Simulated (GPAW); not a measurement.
Crystal: BP.

```
CELL_PARAMETERS angstrom
0.00000 2.26900 2.26900
2.26900 0.00000 2.26900
2.26900 2.26900 0.00000
ATOMIC_POSITIONS crystal
P 0.75000 0.75000 0.75000
B 0.00000 0.00000 0.00000
```

```yaml
Program: GPAW 26.7.0
Task: relaxation of cell and atoms
Functional: PBEsol
Dispersion: D3
Potentials_or_basis: PAW data sets generated in the run's folder for this functional
Cutoff: 800 eV
Basis: pw
k_mesh: 10 × 10 × 10
Occupations: fermi-dirac, width 0.05 eV
Spin: no spin polarisation
```

At the start: pressure -3.7 GPa; volume 11.68 Å³/atom.

How do energy, volume and symmetry change on relaxing?

Over 3 steps the energy falls by 2.7 meV/atom and the volume is 11.43 Å³/atom (-2.2 %); space group F-43m (No. 216, to 0.05 Å).

Step by step:
```tsv
step	energy change (eV)	largest force (eV/Å)	pressure (GPa)	volume (Å³)
1	0.0000	0.0000	-3.66	23.36
2	-0.0026	0.0000	-2.73	23.23
3	-0.0054	0.0000	0.06	22.85
```

Final structure:
```cif
data_structure
_symmetry_space_group_name_H-M 'P 1'
_symmetry_Int_Tables_number 1
_cell_length_a 3.1852
_cell_length_b 3.1852
_cell_length_c 3.1852
_cell_angle_alpha 60.000
_cell_angle_beta 60.000
_cell_angle_gamma 60.000
_cell_volume 22.85
loop_
_atom_site_label
_atom_site_type_symbol
_atom_site_fract_x
_atom_site_fract_y
_atom_site_fract_z
_atom_site_occupancy
P1 P 0.75000 0.75000 0.75000 1
B1 B 0.00000 0.00000 0.00000 1
```

Caveat: the real-space grid changes only in steps as the cell moves.

Cost: the PBEsol+D3 cell relaxation behind this (2 atoms in its input) took 61 s on one thread of Arm Neoverse N1. The host was shared with other jobs.
